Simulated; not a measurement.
## ThP: levels along high-symmetry lines

```xyz
2
Lattice="0.0000 2.9135 2.9135 2.9135 0.0000 2.9135 2.9135 2.9135 0.0000" Properties=species:S:1:pos:R:3 pbc="T T T"
Th    0.0000    0.0000    0.0000
P     2.9135    2.9135    2.9135
```

Atom numbers follow the list: Th1, P2.

The cell is COD entry 2300553, as deposited and not checked against the literature; nothing was relaxed.

No spin–orbit coupling, which matters for the heavy atoms here.

Computed with DFT, r2SCAN, all-electron LAPW, scalar-relativistic.

The runs use a Γ-centred 12×12×12 k mesh, Fermi–Dirac smearing of 0.03 eV, basis error target 0.25 meV/atom, no spin polarisation.

Points in fractions of the reciprocal vectors of this cell: Γ (0, 0, 0), X (0.5, 0, 0.5), U (0.625, 0.25, 0.625), K (0.375, 0.375, 0.75), L (0.5, 0.5, 0.5), W (0.5, 0.25, 0.75). The path joins them by straight lines in the order Γ–X–U–K–Γ–L–W–X; legs that retrace an earlier one aren't tabulated. Energies are in eV from the Fermi level.

Q: Metal or insulator at this level of theory?

A: No gap opens: metallic or semimetallic.

Q: Tabulate bands 19 to 24, counted from the lowest band of the run, along the path.

A: 
```json
{"k (1/Å)": "0.00", "point": "Γ", "band 19": "-2.00", "band 20": "-2.00", "band 21": "-2.00", "band 22": "0.15", "band 23": "0.15", "band 24": "0.15"}
{"k (1/Å)": "0.22", "point": "", "band 19": "-2.96", "band 20": "-2.10", "band 21": "-2.10", "band 22": "-0.31", "band 23": "0.54", "band 24": "0.54"}
{"k (1/Å)": "0.43", "point": "", "band 19": "-4.07", "band 20": "-2.18", "band 21": "-2.18", "band 22": "-1.03", "band 23": "1.34", "band 24": "1.34"}
{"k (1/Å)": "0.65", "point": "", "band 19": "-4.03", "band 20": "-2.10", "band 21": "-2.10", "band 22": "-1.64", "band 23": "1.75", "band 24": "2.00"}
{"k (1/Å)": "0.86", "point": "", "band 19": "-2.93", "band 20": "-2.02", "band 21": "-1.95", "band 22": "-1.95", "band 23": "2.02", "band 24": "2.14"}
{"k (1/Å)": "1.08", "point": "X", "band 19": "-2.16", "band 20": "-2.16", "band 21": "-1.87", "band 22": "-1.87", "band 23": "2.15", "band 24": "2.21"}
{"k (1/Å)": "1.15", "point": "", "band 19": "-2.28", "band 20": "-2.17", "band 21": "-1.93", "band 22": "-1.77", "band 23": "2.14", "band 24": "2.19"}
{"k (1/Å)": "1.23", "point": "", "band 19": "-2.54", "band 20": "-2.21", "band 21": "-2.09", "band 22": "-1.56", "band 23": "2.10", "band 24": "2.15"}
{"k (1/Å)": "1.31", "point": "", "band 19": "-2.87", "band 20": "-2.33", "band 21": "-2.27", "band 22": "-1.29", "band 23": "2.05", "band 24": "2.07"}
{"k (1/Å)": "1.38", "point": "", "band 19": "-3.25", "band 20": "-2.60", "band 21": "-2.34", "band 22": "-0.95", "band 23": "1.96", "band 24": "1.98"}
{"k (1/Å)": "1.46", "point": "U", "band 19": "-3.64", "band 20": "-2.87", "band 21": "-2.43", "band 22": "-0.54", "band 23": "1.81", "band 24": "1.88"}
{"k (1/Å)": "1.59", "point": "", "band 19": "-3.91", "band 20": "-2.93", "band 21": "-2.51", "band 22": "-0.17", "band 23": "1.44", "band 24": "2.03"}
{"k (1/Å)": "1.72", "point": "", "band 19": "-4.14", "band 20": "-2.85", "band 21": "-2.65", "band 22": "0.36", "band 23": "0.93", "band 24": "2.16"}
{"k (1/Å)": "1.86", "point": "", "band 19": "-4.14", "band 20": "-2.85", "band 21": "-2.65", "band 22": "0.36", "band 23": "0.93", "band 24": "2.16"}
{"k (1/Å)": "1.99", "point": "", "band 19": "-3.91", "band 20": "-2.93", "band 21": "-2.51", "band 22": "-0.17", "band 23": "1.44", "band 24": "2.03"}
{"k (1/Å)": "2.12", "point": "K", "band 19": "-3.64", "band 20": "-2.87", "band 21": "-2.43", "band 22": "-0.54", "band 23": "1.81", "band 24": "1.88"}
{"k (1/Å)": "2.35", "point": "", "band 19": "-4.62", "band 20": "-3.51", "band 21": "-2.64", "band 22": "0.89", "band 23": "1.22", "band 24": "1.50"}
{"k (1/Å)": "2.58", "point": "", "band 19": "-4.80", "band 20": "-3.68", "band 21": "-2.68", "band 22": "0.56", "band 23": "1.03", "band 24": "1.71"}
{"k (1/Å)": "2.81", "point": "", "band 19": "-4.01", "band 20": "-3.30", "band 21": "-2.47", "band 22": "0.08", "band 23": "0.58", "band 24": "1.38"}
{"k (1/Å)": "3.03", "point": "", "band 19": "-2.77", "band 20": "-2.53", "band 21": "-2.14", "band 22": "-0.02", "band 23": "0.26", "band 24": "0.56"}
{"k (1/Å)": "3.26", "point": "Γ", "band 19": "-2.00", "band 20": "-2.00", "band 21": "-2.00", "band 22": "0.15", "band 23": "0.15", "band 24": "0.15"}
{"k (1/Å)": "3.45", "point": "", "band 19": "-2.47", "band 20": "-2.30", "band 21": "-2.30", "band 22": "0.06", "band 23": "0.30", "band 24": "0.30"}
{"k (1/Å)": "3.64", "point": "", "band 19": "-3.45", "band 20": "-2.87", "band 21": "-2.87", "band 22": "0.05", "band 23": "0.69", "band 24": "0.69"}
{"k (1/Å)": "3.82", "point": "", "band 19": "-4.46", "band 20": "-3.40", "band 21": "-3.40", "band 22": "0.31", "band 23": "1.18", "band 24": "1.18"}
{"k (1/Å)": "4.01", "point": "", "band 19": "-5.25", "band 20": "-3.75", "band 21": "-3.75", "band 22": "0.80", "band 23": "1.57", "band 24": "1.57"}
{"k (1/Å)": "4.20", "point": "L", "band 19": "-5.57", "band 20": "-3.87", "band 21": "-3.87", "band 22": "1.09", "band 23": "1.70", "band 24": "1.70"}
{"k (1/Å)": "4.35", "point": "", "band 19": "-5.40", "band 20": "-3.79", "band 21": "-3.71", "band 22": "1.04", "band 23": "1.58", "band 24": "1.72"}
{"k (1/Å)": "4.50", "point": "", "band 19": "-4.97", "band 20": "-3.56", "band 21": "-3.32", "band 22": "0.87", "band 23": "1.25", "band 24": "1.82"}
{"k (1/Å)": "4.65", "point": "", "band 19": "-4.46", "band 20": "-3.16", "band 21": "-2.91", "band 22": "0.69", "band 23": "0.87", "band 24": "2.02"}
{"k (1/Å)": "4.81", "point": "", "band 19": "-4.10", "band 20": "-2.73", "band 21": "-2.64", "band 22": "0.60", "band 23": "0.64", "band 24": "2.22"}
{"k (1/Å)": "4.96", "point": "W", "band 19": "-3.97", "band 20": "-2.55", "band 21": "-2.55", "band 22": "0.58", "band 23": "0.58", "band 24": "2.31"}
{"k (1/Å)": "5.07", "point": "", "band 19": "-3.79", "band 20": "-2.59", "band 21": "-2.46", "band 22": "-0.02", "band 23": "1.15", "band 24": "2.27"}
{"k (1/Å)": "5.18", "point": "", "band 19": "-3.32", "band 20": "-2.58", "band 21": "-2.36", "band 22": "-0.62", "band 23": "1.61", "band 24": "2.23"}
{"k (1/Å)": "5.28", "point": "", "band 19": "-2.69", "band 20": "-2.49", "band 21": "-2.26", "band 22": "-1.16", "band 23": "1.94", "band 24": "2.20"}
{"k (1/Å)": "5.39", "point": "", "band 19": "-2.32", "band 20": "-2.19", "band 21": "-2.12", "band 22": "-1.61", "band 23": "2.11", "band 24": "2.19"}
{"k (1/Å)": "5.50", "point": "X", "band 19": "-2.16", "band 20": "-2.16", "band 21": "-1.87", "band 22": "-1.87", "band 23": "2.15", "band 24": "2.21"}
```

A run of the calculation behind this (2 atoms in its input) took 42 s of wall time on one thread of Intel Xeon Platinum 8488C (Sapphire Rapids), with a peak memory of 0.68 GiB. Launch command: `dft run input.yaml --threads 1 --pin off --max-ram 2048MiB --backend cpu --events-out ev --progress --plain --runs-dir out`. The host was shared, and the program was a development build.
